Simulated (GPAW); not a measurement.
# SiC (Moissanite) (P6_3mc) in GPAW: notebook

Runs on SiC (Moissanite). Level: PBEsol. Tasks: relaxation of cell and atoms.

Program: GPAW 26.7.0. These are calculated values, not measurements. Logs are shortened: lines on timing, memory, paths and dates and some standing lists are left out, and cuts for length are marked. The log counts tension as positive stress, the text compression.

## Step 1: The crystal as given

Symmetry: P6_3mc, No. 186, hexagonal system. The conventional cell has a = 3.076 Å, b = 3.076 Å, c = 5.048 Å, α = 90.00°, β = 90.00°, γ = 120.00°. Around Si (site symmetry 3m) lie 4 C at 1.87 to 1.94 Å. C (site symmetry 3m) has 4 Si at 1.87 to 1.94 Å as nearest neighbours.

## Step 2: Relaxation of cell and atoms, PBEsol

File run.py:

```python
from ase import Atoms
from ase.filters import FrechetCellFilter
from ase.io import write
from ase.optimize import BFGS
from gpaw import GPAW, PW, setup_paths

setup_paths.insert(0, '.')

atoms = Atoms(['Si', 'Si', 'C', 'C'],
              cell=[[3.076, 0.0, 0.0],
                    [-1.538, 2.663894142, 0.0],
                    [0.0, 0.0, 5.048]],
              scaled_positions=[[0.6666666667, 0.3333333333, 0.5],
                                [0.3333333333, 0.6666666667, 0.0],
                                [0.6666666667, 0.3333333333, 0.885],
                                [0.3333333333, 0.6666666667, 0.385]],
              pbc=True)

calc = GPAW(mode=PW(800),
            xc='PBEsol',
            kpts={'size': (7, 7, 4), 'gamma': True},
            occupations={'name': 'fermi-dirac', 'width': 0.05},
            nbands=18,
            convergence={'density': 1e-05, 'forces': 0.0001},
            maxiter=150,
            txt='gpaw.txt')
atoms.calc = calc
opt = BFGS(FrechetCellFilter(atoms), trajectory='relax.traj', logfile='-')
done = opt.run(fmax=0.02, steps=60)
calc.write('gs.gpw')
write('result.traj', atoms)
print('Converged:', done)
print('Cell:', atoms.cell.cellpar().round(4))
print('Volume:', round(atoms.get_volume(), 4))
print(atoms.get_scaled_positions().round(5))
```

Potentials or basis: PAW data sets generated in the run's folder for this functional, pw.

The run is started by

```
$ gpaw-setup -f PBEsol C Si
$ OMP_NUM_THREADS=1 python run.py
```

gpaw.txt:

```text
__  _  _
 | _ |_)|_||  |
 |__||  | ||/\| - 26.7.0

Input parameters:
  mode=PW(ecut=800.0),
  convergence={'density': 1e-05, 'forces': 0.0001},
  kpts=MonkhorstPack(size=(7, 7, 4), gamma=True),
  maxiter=150,
  nbands=18,
  occupations=Occupations(name='fermi-dirac', width=0.05),
  xc=XC(name='PBEsol')

Diagonalizing LCAO Hamiltonian
Converting LCAO to pw mode

           C

           Si
        C

        Si

Atoms  # Å, Bohr magnetons
|   | symbol |         x |        y |        z |    initial magnetic moments |
|---|--------|-----------|----------|----------|-----------------------------|
| 0 |     Si |  1.538000 | 0.887965 | 2.524000 | ( 0.0000,  0.0000,  0.0000) |
| 1 |     Si | -0.000000 | 1.775929 | 0.000000 | ( 0.0000,  0.0000,  0.0000) |
| 2 |      C |  1.538000 | 0.887965 | 4.467480 | ( 0.0000,  0.0000,  0.0000) |
| 3 |      C | -0.000000 | 1.775929 | 1.943480 | ( 0.0000,  0.0000,  0.0000) |

Unit cell  # Å
| periodic |         x |        y |        z |  lengths |     angles |
|----------|-----------|----------|----------|----------|------------|
|      yes |  3.076000 | 0.000000 | 0.000000 | 3.076000 |  90.000000 |
|      yes | -1.538000 | 2.663894 | 0.000000 | 3.076000 |  90.000000 |
|      yes |  0.000000 | 0.000000 | 5.048000 | 5.048000 | 120.000000 |

Number of symmetries: 6
Symmetry operations  # r_c * U_cc + t_c -> r_c
|   | kind |            matrix            |
|---|------|------------------------------|
| 0 |  σ   |  1, 1, 0,  0,-1, 0,  0, 0, 1 |
| 1 |  E   |  1, 0, 0,  0, 1, 0,  0, 0, 1 |
| 2 |  C3  |  0, 1, 0, -1,-1, 0,  0, 0, 1 |
| 3 |  σ   |  0,-1, 0, -1, 0, 0,  0, 0, 1 |
| 4 |  σ   | -1, 0, 0,  1, 1, 0,  0, 0, 1 |
| 5 |  C3  | -1,-1, 0,  1, 0, 0,  0, 0, 1 |
[... 188 lines left out ...]
Gap: 2.479 eV
Transition (v -> c):
  (s=0, k=0, n=7, [0.00, 0.00, 0.00]) -> (s=0, k=22, n=8, [0.43, 0.29, 0.00])
Direct/indirect transitions are different
Direct gap: 4.015 eV
Transition at: (s=0, k=19, n=7, [0.43, 0.00, 0.00])

Stress tensor  # eV/Ang^3
|         x |         y |        z |
|-----------|-----------|----------|
| -0.019864 |  0.000000 | 0.000000 |
|  0.000000 | -0.019864 | 0.000000 |
|  0.000000 |  0.000000 | 0.012275 |

Forces  # eV/Ang
|        x |        y |        z |
|----------|----------|----------|
| -0.00000 |  0.00000 |  0.75869 |  # Si   0
|  0.00000 |  0.00000 |  0.75869 |  # Si   1
|  0.00000 | -0.00000 | -0.75867 |  # C    2
| -0.00000 |  0.00000 | -0.75865 |  # C    3
[... 10 lines left out ...]
Atoms  # Å, Bohr magnetons
|   | symbol |         x |        y |        z |    initial magnetic moments |
|---|--------|-----------|----------|----------|-----------------------------|
| 0 |     Si |  1.539129 | 0.888616 | 2.533690 | ( 0.0000,  0.0000,  0.0000) |
| 1 |     Si | -0.000000 | 1.777233 | 0.010834 | ( 0.0000,  0.0000,  0.0000) |
| 2 |      C |  1.539129 | 0.888616 | 4.454622 | ( 0.0000,  0.0000,  0.0000) |
| 3 |      C | -0.000000 | 1.777233 | 1.931766 | ( 0.0000,  0.0000,  0.0000) |

Unit cell  # Å
| periodic |         x |         y |        z |  lengths |     angles |
|----------|-----------|-----------|----------|----------|------------|
|      yes |  3.078257 | -0.000000 | 0.000000 | 3.078257 |  90.000000 |
|      yes | -1.539129 |  2.665849 | 0.000000 | 3.078257 |  90.000000 |
|      yes |  0.000000 |  0.000000 | 5.045712 | 5.045712 | 120.000000 |

Number of symmetries: 6
Symmetry operations  # r_c * U_cc + t_c -> r_c
|   | kind |            matrix            |
|---|------|------------------------------|
| 0 |  σ   |  1, 1, 0,  0,-1, 0,  0, 0, 1 |
| 1 |  E   |  1, 0, 0,  0, 1, 0,  0, 0, 1 |
| 2 |  C3  |  0, 1, 0, -1,-1, 0,  0, 0, 1 |
| 3 |  σ   |  0,-1, 0, -1, 0, 0,  0, 0, 1 |
| 4 |  σ   | -1, 0, 0,  1, 1, 0,  0, 0, 1 |
| 5 |  C3  | -1,-1, 0,  1, 0, 0,  0, 0, 1 |
[... 217 lines left out ...]
Atoms  # Å, Bohr magnetons
|   | symbol |         x |        y |        z |    initial magnetic moments |
|---|--------|-----------|----------|----------|-----------------------------|
| 0 |     Si |  1.540515 | 0.889417 | 2.546041 | ( 0.0000,  0.0000,  0.0000) |
| 1 |     Si | -0.000000 | 1.778833 | 0.023773 | ( 0.0000,  0.0000,  0.0000) |
| 2 |      C |  1.540515 | 0.889417 | 4.440640 | ( 0.0000,  0.0000,  0.0000) |
| 3 |      C | -0.000000 | 1.778833 | 1.918374 | ( 0.0000,  0.0000,  0.0000) |

Unit cell  # Å
| periodic |         x |         y |         z |  lengths |     angles |
|----------|-----------|-----------|-----------|----------|------------|
|      yes |  3.081029 | -0.000000 |  0.000000 | 3.081029 |  90.000000 |
|      yes | -1.540515 |  2.668250 | -0.000000 | 3.081029 |  90.000000 |
|      yes | -0.000000 | -0.000000 |  5.044534 | 5.044534 | 120.000000 |

Number of symmetries: 6
Symmetry operations  # r_c * U_cc + t_c -> r_c
|   | kind |            matrix            |
|---|------|------------------------------|
| 0 |  σ   |  1, 1, 0,  0,-1, 0,  0, 0, 1 |
| 1 |  E   |  1, 0, 0,  0, 1, 0,  0, 0, 1 |
| 2 |  C3  |  0, 1, 0, -1,-1, 0,  0, 0, 1 |
| 3 |  σ   |  0,-1, 0, -1, 0, 0,  0, 0, 1 |
| 4 |  σ   | -1, 0, 0,  1, 1, 0,  0, 0, 1 |
| 5 |  C3  | -1,-1, 0,  1, 0, 0,  0, 0, 1 |
[... 193 lines left out ...]
Stress tensor  # eV/Ang^3
|         x |         y |         z |
|-----------|-----------|-----------|
| -0.000765 |  0.000000 | -0.000000 |
|  0.000000 | -0.000765 |  0.000000 |
| -0.000000 |  0.000000 | -0.009489 |

Forces  # eV/Ang
|        x |       y |        z |
|----------|---------|----------|
| -0.00000 | 0.00000 | -0.04545 |  # Si   0
| -0.00000 | 0.00000 | -0.04545 |  # Si   1
|  0.00000 | 0.00000 |  0.04546 |  # C    2
|  0.00000 | 0.00000 |  0.04547 |  # C    3

Interpolating wave functions to new cell

           C

           Si
        C

        Si

Atoms  # Å, Bohr magnetons
|   | symbol |         x |        y |        z |    initial magnetic moments |
|---|--------|-----------|----------|----------|-----------------------------|
| 0 |     Si |  1.540488 | 0.889401 | 2.545674 | ( 0.0000,  0.0000,  0.0000) |
| 1 |     Si | -0.000000 | 1.778802 | 0.022579 | ( 0.0000,  0.0000,  0.0000) |
| 2 |      C |  1.540488 | 0.889401 | 4.443297 | ( 0.0000,  0.0000,  0.0000) |
| 3 |      C | -0.000000 | 1.778802 | 1.920205 | ( 0.0000,  0.0000,  0.0000) |

Unit cell  # Å
| periodic |         x |        y |        z |  lengths |     angles |
|----------|-----------|----------|----------|----------|------------|
|      yes |  3.080976 | 0.000000 | 0.000000 | 3.080976 |  90.000000 |
|      yes | -1.540488 | 2.668204 | 0.000000 | 3.080976 |  90.000000 |
|      yes | -0.000000 | 0.000000 | 5.046187 | 5.046187 | 120.000000 |

Number of symmetries: 6
Symmetry operations  # r_c * U_cc + t_c -> r_c
|   | kind |            matrix            |
|---|------|------------------------------|
| 0 |  σ   |  1, 1, 0,  0,-1, 0,  0, 0, 1 |
| 1 |  E   |  1, 0, 0,  0, 1, 0,  0, 0, 1 |
| 2 |  C3  |  0, 1, 0, -1,-1, 0,  0, 0, 1 |
| 3 |  σ   |  0,-1, 0, -1, 0, 0,  0, 0, 1 |
| 4 |  σ   | -1, 0, 0,  1, 1, 0,  0, 0, 1 |
| 5 |  C3  | -1,-1, 0,  1, 0, 0,  0, 0, 1 |
[... 133 lines left out ...]
SCF iterations
|iter     | |      energy | eigst |  dens |force |
|---------|-|-------------|-------|-------|------|
|iter:   1| |  -31.714286 | -3.18 |       |      |
|iter:   2| |  -31.714233 | -5.93 | -2.71 |      |
|iter:   3| |  -31.713922c| -5.02 | -2.75 |      |
|iter:   4| |  -31.713916c| -6.46 | -3.55 |      |
|iter:   5| |  -31.713916c| -7.80c| -4.29 |      |
|iter:   6| |  -31.713916c| -8.70c| -5.06c|      |
|iter:   7| |  -31.713916c| -9.54c| -5.67c|-3.89 |
|iter:   8| |  -31.713916c|-10.36c| -6.19c|-4.17c|

Converged in 8 steps
Energy contributions relative to reference atoms: (reference = -17789.317351)

Energy contributions:
  Kinetic:          32.422199
  Coulomb:         -27.452344
  Zero:             -0.026806
  External:          0.000000
  Xc:              -36.656965
  Entropy:          -0.000000
  Spinorbit:         0.000000
  ----------------------------
  Free energy:     -31.713916
  Extrapolated:    -31.713916
[... 57 lines left out ...]
Atoms  # Å, Bohr magnetons
|   | symbol |         x |        y |        z |    initial magnetic moments |
|---|--------|-----------|----------|----------|-----------------------------|
| 0 |     Si |  1.540597 | 0.889464 | 2.546594 | ( 0.0000,  0.0000,  0.0000) |
| 1 |     Si | -0.000000 | 1.778928 | 0.022359 | ( 0.0000,  0.0000,  0.0000) |
| 2 |      C |  1.540597 | 0.889464 | 4.445537 | ( 0.0000,  0.0000,  0.0000) |
| 3 |      C | -0.000000 | 1.778928 | 1.921303 | ( 0.0000,  0.0000,  0.0000) |

Unit cell  # Å
| periodic |         x |        y |         z |  lengths |     angles |
|----------|-----------|----------|-----------|----------|------------|
|      yes |  3.081194 | 0.000000 | -0.000000 | 3.081194 |  90.000000 |
|      yes | -1.540597 | 2.668392 |  0.000000 | 3.081194 |  90.000000 |
|      yes | -0.000000 | 0.000000 |  5.048469 | 5.048469 | 120.000000 |

Number of symmetries: 6
Symmetry operations  # r_c * U_cc + t_c -> r_c
|   | kind |            matrix            |
|---|------|------------------------------|
| 0 |  σ   |  1, 1, 0,  0,-1, 0,  0, 0, 1 |
| 1 |  E   |  1, 0, 0,  0, 1, 0,  0, 0, 1 |
| 2 |  C3  |  0, 1, 0, -1,-1, 0,  0, 0, 1 |
| 3 |  σ   |  0,-1, 0, -1, 0, 0,  0, 0, 1 |
| 4 |  σ   | -1, 0, 0,  1, 1, 0,  0, 0, 1 |
| 5 |  C3  | -1,-1, 0,  1, 0, 0,  0, 0, 1 |
[... 216 lines left out ...]
Atoms  # Å, Bohr magnetons
|   | symbol |         x |        y |        z |    initial magnetic moments |
|---|--------|-----------|----------|----------|-----------------------------|
| 0 |     Si |  1.540930 | 0.889656 | 2.549770 | ( 0.0000,  0.0000,  0.0000) |
| 1 |     Si | -0.000000 | 1.779313 | 0.022565 | ( 0.0000,  0.0000,  0.0000) |
| 2 |      C |  1.540930 | 0.889656 | 4.450593 | ( 0.0000,  0.0000,  0.0000) |
| 3 |      C | -0.000000 | 1.779313 | 1.923387 | ( 0.0000,  0.0000,  0.0000) |

Unit cell  # Å
| periodic |         x |        y |         z |  lengths |     angles |
|----------|-----------|----------|-----------|----------|------------|
|      yes |  3.081860 | 0.000000 | -0.000000 | 3.081860 |  90.000000 |
|      yes | -1.540930 | 2.668969 |  0.000000 | 3.081860 |  90.000000 |
|      yes | -0.000000 | 0.000000 |  5.054411 | 5.054411 | 120.000000 |

Number of symmetries: 6
Symmetry operations  # r_c * U_cc + t_c -> r_c
|   | kind |            matrix            |
|---|------|------------------------------|
| 0 |  σ   |  1, 1, 0,  0,-1, 0,  0, 0, 1 |
| 1 |  E   |  1, 0, 0,  0, 1, 0,  0, 0, 1 |
| 2 |  C3  |  0, 1, 0, -1,-1, 0,  0, 0, 1 |
| 3 |  σ   |  0,-1, 0, -1, 0, 0,  0, 0, 1 |
| 4 |  σ   | -1, 0, 0,  1, 1, 0,  0, 0, 1 |
| 5 |  C3  | -1,-1, 0,  1, 0, 0,  0, 0, 1 |
[... 185 lines left out ...]
Gap: 2.447 eV
Transition (v -> c):
  (s=0, k=0, n=7, [0.00, 0.00, 0.00]) -> (s=0, k=22, n=8, [0.43, 0.29, 0.00])
Direct/indirect transitions are different
Direct gap: 3.895 eV
Transition at: (s=0, k=19, n=7, [0.43, 0.00, 0.00])

Stress tensor  # eV/Ang^3
|         x |        y |         z |
|-----------|----------|-----------|
|  0.000124 | 0.000000 | -0.000000 |
| -0.000000 | 0.000124 |  0.000000 |
|  0.000000 | 0.000000 | -0.000906 |

Forces  # eV/Ang
|        x |        y |        z |
|----------|----------|----------|
|  0.00000 |  0.00000 |  0.01718 |  # Si   0
|  0.00000 |  0.00000 |  0.01720 |  # Si   1
| -0.00000 | -0.00000 | -0.01714 |  # C    2
|  0.00000 | -0.00000 | -0.01717 |  # C    3

# Writing to gs.gpw (mode='')
```

It took 1.9 min on 1 thread of Arm Neoverse V1, shared host; peak memory 0.23 GiB.

What came out:

```
Free energy                            : -31.7143 eV
Relaxed volume                         : 10.39 Å³/atom
Relaxed cell                           : a = 3.082 Å, b = 3.082 Å, c = 5.054 Å, α = 90.00°, β = 90.00°, γ = 120.00°
Space group after relaxing (to 0.05 Å) : P6_3mc (No. 186)
Energy gained by relaxing              : 9.4 meV/atom
Ionic steps                            : 6
Pressure after relaxing                : 0.0 GPa
Largest force after relaxing           : 0.017 eV/Å
Band gap on the k mesh                 : 2.45 eV, indirect (least direct gap 3.90 eV)
```

Forces on the atoms (eV/Å):
```
Si   0.000  0.000  0.017
Si   0.000  0.000  0.017
C    0.000  0.000 -0.017
C    0.000  0.000 -0.017
```

Step by step:
```csv
step,energy change (eV),largest force (eV/Å),pressure (GPa),volume (Å³)
1,0.0000,0.7587,1.47,41.36
2,-0.0267,0.4134,1.03,41.41
3,-0.0370,0.0455,0.59,41.47
4,-0.0372,0.0019,0.52,41.48
5,-0.0373,0.0141,0.39,41.51
6,-0.0376,0.0172,0.04,41.57
```

Final structure:
```xyz
4
Lattice="3.0819 0.0000 0.0000 -1.5409 2.6690 0.0000 0.0000 0.0000 5.0544" Properties=species:S:1:pos:R:3 pbc="T T T"
Si    1.5409    0.8897    2.5498
Si    0.0000    1.7793    0.0226
C     1.5409    0.8897    4.4506
C     0.0000    1.7793    1.9234
```

Levels at points of the mesh, in eV from the valence-band top:
| k point | band 4 | band 5 | band 6 | band 7 | band 8 | band 9 | band 10 | band 11 | band 12 | band 13 |
| --- | --- | --- | --- | --- | --- | --- | --- | --- | --- | --- |
| (0.00, 0.00, 0.00) | -1.33 | -1.33 | -0.10 | 0.00 | 0.00 | 4.69 | 6.14 | 6.55 | 6.55 | 7.64 |
| (0.00, 0.00, 0.50) | -4.45 | -0.72 | -0.72 | -0.72 | -0.72 | 5.78 | 5.78 | 7.24 | 7.24 | 7.24 |

Caveat: the real-space grid changes only in steps as the cell moves; an odd mesh through Γ misses points on the zone boundary, where band edges often lie. Expect the measured gap to be larger: semilocal functionals such as PBEsol lack the derivative discontinuity.

## Step 3: Relaxation of cell and atoms, PBEsol, target pressure 2 GPa, at which the enthalpy is minimised

run.py: that of step 2 with these lines changed.

```diff
@@ -4,2 +4,3 @@
 from ase.optimize import BFGS
+from ase.units import GPa
 from gpaw import GPAW, PW, setup_paths
@@ -27,3 +28,3 @@
 atoms.calc = calc
-opt = BFGS(FrechetCellFilter(atoms), trajectory='relax.traj', logfile='-')
+opt = BFGS(FrechetCellFilter(atoms, scalar_pressure=2 * GPa), trajectory='relax.traj', logfile='-')
 done = opt.run(fmax=0.02, steps=60)
```

Potentials or basis: PAW data sets generated in the run's folder for this functional, pw.

The run is started by

```
$ gpaw-setup -f PBEsol C Si
$ OMP_NUM_THREADS=1 python run.py
```

gpaw.txt:

```text
__  _  _
 | _ |_)|_||  |
 |__||  | ||/\| - 26.7.0

Input parameters:
  mode=PW(ecut=800.0),
  convergence={'density': 1e-05, 'forces': 0.0001},
  kpts=MonkhorstPack(size=(7, 7, 4), gamma=True),
  maxiter=150,
  nbands=18,
  occupations=Occupations(name='fermi-dirac', width=0.05),
  xc=XC(name='PBEsol')

Diagonalizing LCAO Hamiltonian
Converting LCAO to pw mode

           C

           Si
        C

        Si

Atoms  # Å, Bohr magnetons
|   | symbol |         x |        y |        z |    initial magnetic moments |
[... 983 lines left out ...]
Symmetry operations  # r_c * U_cc + t_c -> r_c
|   | kind |            matrix            |
|---|------|------------------------------|
| 0 |  σ   |  1, 1, 0,  0,-1, 0,  0, 0, 1 |
| 1 |  E   |  1, 0, 0,  0, 1, 0,  0, 0, 1 |
| 2 |  C3  |  0, 1, 0, -1,-1, 0,  0, 0, 1 |
| 3 |  σ   |  0,-1, 0, -1, 0, 0,  0, 0, 1 |
| 4 |  σ   | -1, 0, 0,  1, 1, 0,  0, 0, 1 |
| 5 |  C3  | -1,-1, 0,  1, 0, 0,  0, 0, 1 |
[... 215 lines left out ...]
Atoms  # Å, Bohr magnetons
|   | symbol |         x |        y |        z |    initial magnetic moments |
|---|--------|-----------|----------|----------|-----------------------------|
| 0 |     Si |  1.536460 | 0.887076 | 2.542590 | ( 0.0000,  0.0000,  0.0000) |
| 1 |     Si | -0.000000 | 1.774152 | 0.022652 | ( 0.0000,  0.0000,  0.0000) |
| 2 |      C |  1.536460 | 0.887076 | 4.437644 | ( 0.0000,  0.0000,  0.0000) |
| 3 |      C | -0.000000 | 1.774152 | 1.917704 | ( 0.0000,  0.0000,  0.0000) |

Unit cell  # Å
| periodic |         x |        y |         z |  lengths |     angles |
|----------|-----------|----------|-----------|----------|------------|
|      yes |  3.072921 | 0.000000 | -0.000000 | 3.072921 |  90.000000 |
|      yes | -1.536460 | 2.661227 |  0.000000 | 3.072921 |  90.000000 |
|      yes |  0.000000 | 0.000000 |  5.039878 | 5.039878 | 120.000000 |

Number of symmetries: 6
Symmetry operations  # r_c * U_cc + t_c -> r_c
|   | kind |            matrix            |
|---|------|------------------------------|
| 0 |  σ   |  1, 1, 0,  0,-1, 0,  0, 0, 1 |
| 1 |  E   |  1, 0, 0,  0, 1, 0,  0, 0, 1 |
| 2 |  C3  |  0, 1, 0, -1,-1, 0,  0, 0, 1 |
| 3 |  σ   |  0,-1, 0, -1, 0, 0,  0, 0, 1 |
| 4 |  σ   | -1, 0, 0,  1, 1, 0,  0, 0, 1 |
| 5 |  C3  | -1,-1, 0,  1, 0, 0,  0, 0, 1 |
[... 199 lines left out ...]
Forces  # eV/Ang
|        x |        y |        z |
|----------|----------|----------|
| -0.00000 | -0.00000 |  0.01357 |  # Si   0
| -0.00000 |  0.00000 |  0.01357 |  # Si   1
| -0.00000 |  0.00000 | -0.01353 |  # C    2
|  0.00000 |  0.00000 | -0.01354 |  # C    3

# Writing to gs.gpw (mode='')
```

stdout:

```text
Step          Energy          fmax
BFGS:    0      -31.160374        0.758694
BFGS:    1      -31.186727        0.414303
BFGS:    2      -31.196705        0.063890
BFGS:    3      -31.196917        0.048448
BFGS:    4      -31.196956        0.037133
BFGS:    5      -31.197047        0.013553
Converged: True
Cell: [  3.0729   3.0729   5.0399  90.      90.     120.    ]
Volume: 41.2148
[[0.66667 0.33333 0.50449]
 [0.33333 0.66667 0.00449]
 [0.66667 0.33333 0.88051]
 [0.33333 0.66667 0.38051]]
```

Run time: 1.9 min. Hardware: 1 thread of Arm Neoverse V1, shared host; peak memory 0.23 GiB.

Results:

```yaml
Free_energy: -31.7115 eV
Relaxed_volume: 10.30 Å³/atom
Relaxed_cell: a = 3.073 Å, b = 3.073 Å, c = 5.040 Å, α = 90.00°, β = 90.00°, γ = 120.00°
Space_group_after_relaxing_to_0.05_Å: P6_3mc (No. 186)
Energy_change_on_relaxing_the_enthalpy_is_what_falls: -8.7 meV/atom
Ionic_steps: 6
Pressure_after_relaxing: 2.0 GPa
Largest_force_after_relaxing: 0.014 eV/Å
Band_gap_on_the_k_mesh: 2.43 eV, indirect (least direct gap 3.91 eV)
```

Forces on the atoms (eV/Å):
```
Si   0.000  0.000  0.014
Si   0.000  0.000  0.014
C    0.000  0.000 -0.014
C    0.000  0.000 -0.014
```

Step by step:
```
step  energy change (eV)  largest force (eV/Å)  pressure (GPa)  volume (Å³)
   1              0.0000                0.7587            1.47        41.36
   2             -0.0262                0.4147            1.35        41.35
   3             -0.0356                0.0485            1.48        41.31
   4             -0.0357                0.0040            1.55        41.30
   5             -0.0355                0.0123            1.65        41.28
   6             -0.0348                0.0136            2.01        41.21
```

Final structure:
```
CELL_PARAMETERS angstrom
3.07292 0.00000 0.00000
-1.53646 2.66123 0.00000
0.00000 0.00000 5.03988
ATOMIC_POSITIONS crystal
Si 0.66667 0.33333 0.50449
Si 0.33333 0.66667 0.00449
C 0.66667 0.33333 0.88051
C 0.33333 0.66667 0.38051
```

Caveat: the real-space grid changes only in steps as the cell moves; an odd mesh through Γ misses points on the zone boundary, where band edges often lie.

(Continued in part 2 of 2.)
